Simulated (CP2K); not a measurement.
## AlRh under changes of volume

One of the cells (13.196 Å³/atom); the others are scaled copies at fixed shape and fractional positions:

```
Rh Al
1.0
     2.97732    0.00000    0.00000
     0.00000    2.97732    0.00000
     0.00000    0.00000    2.97732
Rh Al
1 1
Direct
  0.50000 0.50000 0.50000
  0.00000 0.00000 0.00000
```

The cell comes from a database or a generator and needn't be the stable form of this composition.

| Property | Result |
| --- | --- |
| Program | CP2K 2026.2 |
| Functional | PBE |
| Potentials or basis | POTENTIAL_UZH Rh GTH-PBE-q17, Al GTH-PBE-q3; TZVP-MOLOPT-PBE-GTH basis |
| Density cutoff | 6123 eV |
| k mesh | 9 × 9 × 9 |
| Occupations | fermi-dirac, width 0.05 eV |
| Spin | no spin polarisation |

| volume (Å³/atom) | energy over the lowest point (meV/atom) | pressure (GPa) |
| --- | --- | --- |
| 12.404 | 70.30 | 21.3 |
| 12.668 | 40.13 | 15.5 |
| 12.932 | 18.96 | 10.3 |
| 13.196 | ? | ? |
| 13.460 | 0.00 | 1.5 |
| 13.724 | 0.65 | -2.2 |
| 13.988 | 7.15 | -5.6 |

What does the run at 13.196 Å³/atom give?

Energy over the lowest point 5.85 meV/atom; pressure 5.7 GPa.

Worked out: A Birch-Murnaghan fit of order 3 (a polynomial in V^(-2/3)) to the other rows has its minimum at 13.56 Å³/atom with B0 = V·E''(V) = 194 GPa and B' = 4.5. It gives 5.86 meV/atom at 13.196 Å³/atom, against the run's 5.85, and -dE/dV = 5.7 GPa, against 5.7.

Energies are extrapolated to zero smearing.

Caveats: the basis of atomic orbitals isn't converged, which shifts pressures, moduli and gaps.

Timing: 7 timed runs behind this (PBE single point; inputs of 2 atoms) took 64 to 80 s of wall time each (median 71 s), on one thread of Arm Neoverse V2. Launch command: `OMP_NUM_THREADS=1 cp2k.psmp -i alrh_eos.inp -o alrh_eos.out`. The hosts were shared with other jobs.
